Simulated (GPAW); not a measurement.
# WO3 (Pm-3m) in GPAW: further runs

One crystal, WO3, is run at these levels: PBE+U; tasks: dielectric tensor.

Everything below comes from runs of GPAW 26.7.0. Logs are shortened: lines on timing, memory, paths and dates and some standing lists are left out, and cuts for length are marked. The log counts tension as positive stress, the text compression.

### 1 The crystal as given

Symmetry: Pm-3m, No. 221, cubic system. The conventional cell has a = 3.806 Å, b = 3.806 Å, c = 3.806 Å, α = 90.00°, β = 90.00°, γ = 90.00°. W (site symmetry m-3m) is surrounded by 6 O at 1.90 Å. O (site symmetry 4/mmm) has 2 W at 1.90 Å as nearest neighbours.

The cell comes from a database or a generator and needn't be the stable form of this composition.

### 2 Dielectric tensor, PBE+U

Contents of run.py:

```python
import numpy as np
from ase import Atoms
from ase.dft.bandgap import bandgap
from ase.io import write
from gpaw import GPAW, PW
from gpaw.response.df import DielectricFunction

atoms = Atoms(['W', 'O', 'O', 'O'],
              cell=[[3.80620475, 0.0, 0.0],
                    [0.0, 3.80620475, 0.0],
                    [0.0, 0.0, 3.80620475]],
              scaled_positions=[[0.0, 0.0, 0.0],
                                [0.5, 0.0, 0.0],
                                [0.0, 0.5, 0.0],
                                [0.0, 0.0, 0.5]],
              pbc=True)

calc = GPAW(mode=PW(600),
            xc='PBE',
            kpts={'size': (6, 6, 6), 'gamma': True},
            occupations={'name': 'fermi-dirac', 'width': 0.001},
            setups={'W': ':d,4.0'},
            nbands=30,
            convergence={'density': 1e-06},
            maxiter=150,
            txt='gpaw.txt')
atoms.calc = calc
energy = atoms.get_potential_energy()
calc.write('gs.gpw')
write('result.traj', atoms)
print(f'Energy: {energy:.6f} eV')
print('Fermi level:', round(calc.get_fermi_level(), 4), 'eV')
print(f'Gap: {bandgap(calc)[0]:.4f} eV, direct: {bandgap(calc, direct=True)[0]:.4f} eV')

for size in [(11, 11, 11)]:
    name = 'x'.join(str(n) for n in size)
    dense = calc.fixed_density(kpts={'size': size, 'gamma': True},
                               nbands=62, convergence={'bands': 56, 'eigenstates': 1e-7},
                               update_fermi_level=True, txt=f'dense-{name}.txt')
    dense.write(f'{name}.gpw', mode='all')
    df = DielectricFunction(f'{name}.gpw', frequencies=np.array([0.0]), hilbert=False, eta=0.001,
                            ecut=80, nbands=56, intraband=False, txt=f'df-{name}.txt')
    for xc in ['RPA']:
        for direction in ['x', 'y', 'z', [0, 1, 1], [1, 0, 1], [1, 1, 0]]:
            e0, e = df.get_macroscopic_dielectric_constant(xc=xc, direction=direction)
            print(f'{name} {xc} {direction}: {e0:.4f} without, {e:.4f} with local fields')
```

Potentials or basis: GPAW PAW data sets (gpaw-data 1.2.1), pw.

Started as:

```bash
$ OMP_NUM_THREADS=1 python run.py
```

gpaw.txt:

```text
__  _  _
 | _ |_)|_||  |
 |__||  | ||/\| - 26.7.0

Input parameters:
  mode=PW(ecut=600.0),
  convergence={'density': 1e-06},
  kpts=MonkhorstPack(size=(6, 6, 6), gamma=True),
  maxiter=150,
  nbands=30,
  occupations=Occupations(name='fermi-dirac', width=0.001),
  setups={'W': ':d,4.0'},
  xc=XC(name='PBE')

Diagonalizing LCAO Hamiltonian
Converting LCAO to pw mode
   .--------.
  /|        |
 * |        |
 | |        |
 | |        |
 O .--------.
 |O        /
 W---O----*

Atoms  # Å, Bohr magnetons
|   | symbol |        x |        y |        z |    initial magnetic moments |
|---|--------|----------|----------|----------|-----------------------------|
| 0 |      W | 0.000000 | 0.000000 | 0.000000 | ( 0.0000,  0.0000,  0.0000) |
| 1 |      O | 1.903102 | 0.000000 | 0.000000 | ( 0.0000,  0.0000,  0.0000) |
| 2 |      O | 0.000000 | 1.903102 | 0.000000 | ( 0.0000,  0.0000,  0.0000) |
| 3 |      O | 0.000000 | 0.000000 | 1.903102 | ( 0.0000,  0.0000,  0.0000) |

Unit cell  # Å
| periodic |        x |        y |        z |  lengths |    angles |
|----------|----------|----------|----------|----------|-----------|
|      yes | 3.806205 | 0.000000 | 0.000000 | 3.806205 | 90.000000 |
|      yes | 0.000000 | 3.806205 | 0.000000 | 3.806205 | 90.000000 |
|      yes | 0.000000 | 0.000000 | 3.806205 | 3.806205 | 90.000000 |

Number of symmetries: 48
Symmetry operations  # r_c * U_cc + t_c -> r_c
|    | kind |            matrix            |
|----|------|------------------------------|
|  0 |  E   |  1, 0, 0,  0, 1, 0,  0, 0, 1 |
|  1 |  σ   |  1, 0, 0,  0, 1, 0,  0, 0,-1 |
|  2 |  σ   |  1, 0, 0,  0, 0, 1,  0, 1, 0 |
|  3 |  C4  |  1, 0, 0,  0, 0, 1,  0,-1, 0 |
|  4 |  C4  |  1, 0, 0,  0, 0,-1,  0, 1, 0 |
|  5 |  σ   |  1, 0, 0,  0, 0,-1,  0,-1, 0 |
|  6 |  σ   |  1, 0, 0,  0,-1, 0,  0, 0, 1 |
|  7 |  C2  |  1, 0, 0,  0,-1, 0,  0, 0,-1 |
|  8 |  σ   |  0, 1, 0,  1, 0, 0,  0, 0, 1 |
|  9 |  C2  |  0, 1, 0,  1, 0, 0,  0, 0,-1 |
| 10 |  C3  |  0, 1, 0,  0, 0, 1,  1, 0, 0 |
| 11 |  S6  |  0, 1, 0,  0, 0, 1, -1, 0, 0 |
| 12 |  S6  |  0, 1, 0,  0, 0,-1,  1, 0, 0 |
| 13 |  C3  |  0, 1, 0,  0, 0,-1, -1, 0, 0 |
| 14 |  C4  |  0, 1, 0, -1, 0, 0,  0, 0, 1 |
| 15 |  S4  |  0, 1, 0, -1, 0, 0,  0, 0,-1 |
| 16 |  C3  |  0, 0, 1,  1, 0, 0,  0, 1, 0 |
| 17 |  S6  |  0, 0, 1,  1, 0, 0,  0,-1, 0 |
| 18 |  σ   |  0, 0, 1,  0, 1, 0,  1, 0, 0 |
| 19 |  C4  |  0, 0, 1,  0, 1, 0, -1, 0, 0 |
| 20 |  C2  |  0, 0, 1,  0,-1, 0,  1, 0, 0 |
| 21 |  S4  |  0, 0, 1,  0,-1, 0, -1, 0, 0 |
| 22 |  S6  |  0, 0, 1, -1, 0, 0,  0, 1, 0 |
| 23 |  C3  |  0, 0, 1, -1, 0, 0,  0,-1, 0 |
| 24 |  S6  |  0, 0,-1,  1, 0, 0,  0, 1, 0 |
| 25 |  C3  |  0, 0,-1,  1, 0, 0,  0,-1, 0 |
| 26 |  C4  |  0, 0,-1,  0, 1, 0,  1, 0, 0 |
| 27 |  σ   |  0, 0,-1,  0, 1, 0, -1, 0, 0 |
| 28 |  S4  |  0, 0,-1,  0,-1, 0,  1, 0, 0 |
| 29 |  C2  |  0, 0,-1,  0,-1, 0, -1, 0, 0 |
| 30 |  C3  |  0, 0,-1, -1, 0, 0,  0, 1, 0 |
| 31 |  S6  |  0, 0,-1, -1, 0, 0,  0,-1, 0 |
| 32 |  C4  |  0,-1, 0,  1, 0, 0,  0, 0, 1 |
| 33 |  S4  |  0,-1, 0,  1, 0, 0,  0, 0,-1 |
| 34 |  S6  |  0,-1, 0,  0, 0, 1,  1, 0, 0 |
| 35 |  C3  |  0,-1, 0,  0, 0, 1, -1, 0, 0 |
| 36 |  C3  |  0,-1, 0,  0, 0,-1,  1, 0, 0 |
| 37 |  S6  |  0,-1, 0,  0, 0,-1, -1, 0, 0 |
| 38 |  σ   |  0,-1, 0, -1, 0, 0,  0, 0, 1 |
| 39 |  C2  |  0,-1, 0, -1, 0, 0,  0, 0,-1 |
| 40 |  σ   | -1, 0, 0,  0, 1, 0,  0, 0, 1 |
| 41 |  C2  | -1, 0, 0,  0, 1, 0,  0, 0,-1 |
| 42 |  C2  | -1, 0, 0,  0, 0, 1,  0, 1, 0 |
| 43 |  S4  | -1, 0, 0,  0, 0, 1,  0,-1, 0 |
| 44 |  S4  | -1, 0, 0,  0, 0,-1,  0, 1, 0 |
| 45 |  C2  | -1, 0, 0,  0, 0,-1,  0,-1, 0 |
| 46 |  C2  | -1, 0, 0,  0,-1, 0,  0, 0, 1 |
| 47 |  i   | -1, 0, 0,  0,-1, 0,  0, 0,-1 |

BZ-sampling:
  Number of BZ points: 216
  Number of IBZ points: 20

  Monkhorst-Pack size: [6, 6, 6]
  Monkhorst-Pack shift: [0.08333333333333333, 0.08333333333333333, 0.08333333333333333]

K-points  # in reciprocal-cell coordinates
|     |                                coordinates |     weight |
|-----|--------------------------------------------|------------|
|   0 | (  0.00000000,   0.00000000,   0.00000000) | 0.00462963 |
|   1 | (  0.16666667,   0.00000000,   0.00000000) | 0.02777778 |
|   2 | (  0.16666667,   0.16666667,   0.00000000) | 0.05555556 |
|   3 | (  0.16666667,   0.16666667,   0.16666667) | 0.03703704 |
|   4 | (  0.33333333,   0.00000000,   0.00000000) | 0.02777778 |
|   5 | (  0.33333333,   0.16666667,   0.00000000) | 0.11111111 |
|   6 | (  0.33333333,   0.16666667,   0.16666667) | 0.11111111 |
|   7 | (  0.33333333,   0.33333333,   0.00000000) | 0.05555556 |
|   8 | (  0.33333333,   0.33333333,   0.16666667) | 0.11111111 |
|   9 | (  0.33333333,   0.33333333,   0.33333333) | 0.03703704 |
| ... |                                            |            |
|  19 | (  0.50000000,   0.50000000,   0.50000000) | 0.00462963 |

Plane wave coefficients: 1856
Cutoff: 600.0 eV

Spin-components: 1 (collinear spins)
Bands:           30
Projectors:      21
Spin-degeneracy: 2
Datatype:        complex128

Parallelization:
  kpt:    1
  domain: 1
  band:   1

Density:
  Valence electrons: 32.0
  Components: 1
  Grid points: [24 24 24]
  Charge: 0.0  # |e|

Potential:
  Grid points: [24 24 24]

species:
  W:
    name:    Tungsten
    Z:       74.0
    valence: 14
    core:    60
    charge:  0.0  # [|e|]
    Hubbard: {U: 4.0,  # eV
              l: 2,
              scale: True}
    compensation charges:
      type: gauss
      rc: 0.40  # [Å]
      lmax: 2
    cutoffs:
      filter: 2.36  # [Å]
      core: 3.02  # [Å]
    projectors
    | kind |    occ | energy [eV] | rcut [Å] |
    |------|--------|-------------|----------|
    |   5s |  2.000 |     -78.830 |    1.344 |
    |   6s |  2.000 |      -5.697 |    1.344 |
    |   5p |  6.000 |     -43.233 |    1.355 |
    |   6p |  0.000 |      -1.367 |    1.355 |
    |   5d |  4.000 |      -4.494 |    1.228 |
    |    d |        |      22.717 |    1.228 |

    Using partial waves for W as LCAO basis

  O:
    name:    Oxygen
    Z:       8.0
    valence: 6
    core:    2
    charge:  0.0  # [|e|]
    compensation charges:
      type: gauss
      rc: 0.21  # [Å]
      lmax: 2
    cutoffs:
      filter: 1.17  # [Å]
      core: 0.83  # [Å]
    projectors
    | kind |    occ | energy [eV] | rcut [Å] |
    |------|--------|-------------|----------|
    |   2s |  2.000 |     -23.961 |    0.688 |
    |   2p |  4.000 |      -9.029 |    0.598 |
    |    s |        |       3.251 |    0.688 |
    |    p |        |      18.182 |    0.598 |
    |    d |        |       0.000 |    0.619 |

    Using partial waves for O as LCAO basis

Reference energy: -444894.228558  # eV

eigensolver:
  PPCG
  Converge bands: occupied
  niter=2

density mixing:
  MSR1-Mixer
  Pratt-step length: 0.05
  Maximum mixing coefficient: 0.75
  Old densities: 10
  SVD Regularization: 0.005
  Good broyden scale: 1.0
  Trust region scale: 1.0
  Backstep threshold: 4.0
  History deletion threshold: 6.0
  Fourier metric: weight=20.0, sigma=0.015

occupation numbers:
  Fermi-Dirac:
    width: 0.0010  # eV

poisson solver:
  ecut: 4800.0  # eV

xc functional:
  name: PBE with 2 nearest neighbor stencil

convergence criteria:
- Maximum integral of absolute [dens]ity change: 1e-06 electrons / valence electron
- Maximum [total energy] change in last 3 cyles: 0.0005 eV / valence electron
- Maximum integral of absolute [eigenst]ate change: 4e-08 eV^2 / valence electron
maximum number of iterations: 150

SCF iterations
|iter     | |      energy | eigst |  dens |
|---------|-|-------------|-------|-------|
|iter:   1| |  -38.085936 | -0.07 |       |
|iter:   2| |  -35.971164 | -1.95 | -0.74 |
|iter:   3| |  -31.100423 | -0.93 | -0.80 |
|iter:   4| |  -30.986503 | -2.44 | -1.47 |
|iter:   5| |  -30.998151 | -3.04 | -1.72 |
|iter:   6| |  -30.993159c| -4.06 | -2.32 |
|iter:   7| |  -30.993412c| -5.14 | -2.97 |
|iter:   8| |  -30.993470c| -6.34 | -3.43 |
|iter:   9| |  -30.993470c| -7.24 | -3.93 |
|iter:  10| |  -30.993471c| -7.74c| -4.76 |
|iter:  11| |  -30.993471c| -8.54c| -5.37 |
|iter:  12| |  -30.993471c| -9.47c| -6.23c|

Converged in 12 steps
Energy contributions relative to reference atoms: (reference = -444894.228558)

Energy contributions:
  Kinetic:          17.804522
  Coulomb:         -25.729495
  Zero:              0.754727
  External:          0.000000
  Xc:              -23.823225
  Entropy:          -0.000000
  Spinorbit:         0.000000
  ----------------------------
  Free energy:     -30.993471
  Extrapolated:    -30.993471

dipole moment: (-35.752713, -35.752713, -35.752713)  # |e|*Ang

Fermi level: 3.451
Eigenvalues  # (at kpt = [0.000, 0.000, 0.000])
| band index |      eig [eV] | occ [0-2] |
|------------|---------------|-----------|
|          0 |       -72.250 |     2.000 |
|        ... |               |           |
|          8 |         0.049 |     2.000 |
|          9 |         0.049 |     2.000 |
|         10 |         2.070 |     2.000 |
|         11 |         2.070 |     2.000 |
|         12 |         2.070 |     2.000 |
|         13 |         2.166 |     2.000 |
[... 8 lines left out ...]
|         22 |        17.348 |     0.000 |
|         23 |        17.622 |     0.000 |
|        ... |               |           |
|         29 |        25.096 |     0.000 |

Gap: 1.046 eV
Transition (v -> c):
  (s=0, k=19, n=15, [0.50, 0.50, 0.50]) -> (s=0, k=0, n=16, [0.00, 0.00, 0.00])
Direct/indirect transitions are different
Direct gap: 2.142 eV
Transition at: (s=0, k=0, n=15, [0.00, 0.00, 0.00])
# Writing to gs.gpw (mode='')
```

Run time: 3.2 min. Hardware: 1 thread of Arm Neoverse V1, shared host; peak memory 0.44 GiB.

Results:

| Property | Result |
| --- | --- |
| Free energy | -30.9935 eV |
| Band gap on the k mesh | 1.05 eV, indirect (least direct gap 2.14 eV) |
| Electronic dielectric tensor (diagonal) | 6.44 |

Electronic dielectric tensor:
```
6.44 0.00 0.00
0.00 6.44 0.00
0.00 0.00 6.44
```

Caveat: the long-wavelength limit can be off by several per cent where d states take part; response on these states lacks terms of the Hamiltonian; spin-orbit coupling is left out, which moves the levels of the heavy elements; an odd mesh through Γ misses points on the zone boundary, where band edges often lie.

### 3 Dielectric tensor, PBE+U

Changes to run.py since step 2:

```diff
@@ -21,3 +21,3 @@
             occupations={'name': 'fermi-dirac', 'width': 0.001},
-            setups={'W': ':d,4.0'},
+            setups={'W': ':d,6.0'},
             nbands=30,
```

Potentials or basis: GPAW PAW data sets (gpaw-data 1.2.1), pw.

Started as:

```bash
$ OMP_NUM_THREADS=1 python run.py
```

gpaw.txt:

```text
__  _  _
 | _ |_)|_||  |
 |__||  | ||/\| - 26.7.0

Input parameters:
  mode=PW(ecut=600.0),
  convergence={'density': 1e-06},
  kpts=MonkhorstPack(size=(6, 6, 6), gamma=True),
  maxiter=150,
  nbands=30,
  occupations=Occupations(name='fermi-dirac', width=0.001),
  setups={'W': ':d,6.0'},
  xc=XC(name='PBE')

Diagonalizing LCAO Hamiltonian
Converting LCAO to pw mode
   .--------.
  /|        |
 * |        |
 | |        |
 | |        |
 O .--------.
 |O        /
 W---O----*

Atoms  # Å, Bohr magnetons
|   | symbol |        x |        y |        z |    initial magnetic moments |
|---|--------|----------|----------|----------|-----------------------------|
| 0 |      W | 0.000000 | 0.000000 | 0.000000 | ( 0.0000,  0.0000,  0.0000) |
| 1 |      O | 1.903102 | 0.000000 | 0.000000 | ( 0.0000,  0.0000,  0.0000) |
| 2 |      O | 0.000000 | 1.903102 | 0.000000 | ( 0.0000,  0.0000,  0.0000) |
| 3 |      O | 0.000000 | 0.000000 | 1.903102 | ( 0.0000,  0.0000,  0.0000) |

Unit cell  # Å
| periodic |        x |        y |        z |  lengths |    angles |
|----------|----------|----------|----------|----------|-----------|
|      yes | 3.806205 | 0.000000 | 0.000000 | 3.806205 | 90.000000 |
|      yes | 0.000000 | 3.806205 | 0.000000 | 3.806205 | 90.000000 |
|      yes | 0.000000 | 0.000000 | 3.806205 | 3.806205 | 90.000000 |

Number of symmetries: 48
Symmetry operations  # r_c * U_cc + t_c -> r_c
|    | kind |            matrix            |
|----|------|------------------------------|
|  0 |  E   |  1, 0, 0,  0, 1, 0,  0, 0, 1 |
[... 169 lines left out ...]

poisson solver:
  ecut: 4800.0  # eV

xc functional:
  name: PBE with 2 nearest neighbor stencil

convergence criteria:
- Maximum integral of absolute [dens]ity change: 1e-06 electrons / valence electron
- Maximum [total energy] change in last 3 cyles: 0.0005 eV / valence electron
- Maximum integral of absolute [eigenst]ate change: 4e-08 eV^2 / valence electron
maximum number of iterations: 150

SCF iterations
|iter     | |      energy | eigst |  dens |
|---------|-|-------------|-------|-------|
|iter:   1| |  -36.104609 | -0.07 |       |
|iter:   2| |  -33.973589 | -1.95 | -0.74 |
|iter:   3| |  -28.873708 | -0.91 | -0.80 |
|iter:   4| |  -28.790679 | -2.48 | -1.48 |
|iter:   5| |  -28.816996 | -3.05 | -1.73 |
|iter:   6| |  -28.812768 | -4.14 | -2.36 |
|iter:   7| |  -28.814160c| -4.86 | -2.87 |
|iter:   8| |  -28.814357c| -5.77 | -3.28 |
|iter:   9| |  -28.814364c| -6.70 | -3.74 |
|iter:  10| |  -28.814365c| -8.00c| -4.55 |
|iter:  11| |  -28.814365c| -8.44c| -5.23 |
|iter:  12| |  -28.814365c| -9.51c| -6.10c|

Converged in 12 steps
Energy contributions relative to reference atoms: (reference = -444894.228558)

Energy contributions:
  Kinetic:          13.938830
  Coulomb:         -21.990303
  Zero:              0.791445
  External:          0.000000
  Xc:              -21.554337
  Entropy:          -0.000000
  Spinorbit:         0.000000
  ----------------------------
  Free energy:     -28.814365
  Extrapolated:    -28.814365

dipole moment: (-35.772203, -35.772203, -35.772203)  # |e|*Ang

Fermi level: 3.555
Eigenvalues  # (at kpt = [0.000, 0.000, 0.000])
| band index |      eig [eV] | occ [0-2] |
|------------|---------------|-----------|
|          0 |       -72.644 |     2.000 |
|        ... |               |           |
|          8 |         0.057 |     2.000 |
|          9 |         0.057 |     2.000 |
|         10 |         2.140 |     2.000 |
|         11 |         2.140 |     2.000 |
|         12 |         2.140 |     2.000 |
|         13 |         2.211 |     2.000 |
[... 8 lines left out ...]
|         22 |        17.251 |     0.000 |
|         23 |        17.662 |     0.000 |
|        ... |               |           |
|         29 |        25.178 |     0.000 |

Gap: 1.354 eV
Transition (v -> c):
  (s=0, k=19, n=15, [0.50, 0.50, 0.50]) -> (s=0, k=0, n=16, [0.00, 0.00, 0.00])
Direct/indirect transitions are different
Direct gap: 2.484 eV
Transition at: (s=0, k=0, n=15, [0.00, 0.00, 0.00])
# Writing to gs.gpw (mode='')
```

stdout:

```text
Energy: -28.814365 eV
Fermi level: 3.5554 eV
Gap: 1.3537 eV, direct: 2.4836 eV
11x11x11 RPA x: 6.0395 without, 5.8323 with local fields
11x11x11 RPA y: 6.0395 without, 5.8323 with local fields
11x11x11 RPA z: 6.0395 without, 5.8323 with local fields
11x11x11 RPA [0, 1, 1]: 6.0395 without, 5.8323 with local fields
11x11x11 RPA [1, 0, 1]: 6.0395 without, 5.8323 with local fields
11x11x11 RPA [1, 1, 0]: 6.0395 without, 5.8323 with local fields
```

df-11x11x11.txt:

```text
FrequencyGridDescriptor(from 0.000 to 0.000 eV, 1 points)
FrequencyGridDescriptor(from 0.000 to 0.000 eV, 1 points)

Calculating chi0 body with:
    Ground state adapter containing:
    Number of spins: 1
    Number of kpoints: 1331
    Number of irreducible kpoints: 56
    Number of completely occupied states: 16
    Number of partially occupied states: 16

    Linear response parametrization:
    q_c: [0.0, 0.0, 0.0]
    Number of frequency points: 1
    Planewave cutoff: 80.0
    Number of bands: 56
    Number of planewaves: 81
    Broadening (eta): 0.001

Integrating chi0 body.

Symmetries of q_c:
    Direct symmetries (Uq -> q): 48
    Indirect symmetries (TUq -> q): 0
In total 48 allowed symmetries.

Integral kind: response function

Calculating chi0 optical extensions with:
    Ground state adapter containing:
    Number of spins: 1
    Number of kpoints: 1331
    Number of irreducible kpoints: 56
    Number of completely occupied states: 16
    Number of partially occupied states: 16

    Linear response parametrization:
    Number of frequency points: 1
    Planewave cutoff: 80.0
    Number of bands: 56
    Number of planewaves: 81
    Broadening (eta): 0.001
Integrating chi0 head and wings.

Symmetries of q_c:
    Direct symmetries (Uq -> q): 48
    Indirect symmetries (TUq -> q): 0
In total 48 allowed symmetries.

Integral kind: response function wings

Finished calculating chi0
```

Wall time 3.2 min (1 thread of Arm Neoverse V1, shared host); peak memory 0.44 GiB.

Results:

```yaml
Free_energy: -28.8144 eV
Band_gap_on_the_k_mesh: 1.35 eV, indirect (least direct gap 2.48 eV)
Electronic_dielectric_tensor_diagonal: 5.83
```

Electronic dielectric tensor:
```
5.83 0.00 0.00
0.00 5.83 0.00
0.00 0.00 5.83
```

Caveat: the long-wavelength limit can be off by several per cent where d states take part; response on these states lacks terms of the Hamiltonian; spin-orbit coupling is left out, which moves the levels of the heavy elements; an odd mesh through Γ misses points on the zone boundary, where band edges often lie.
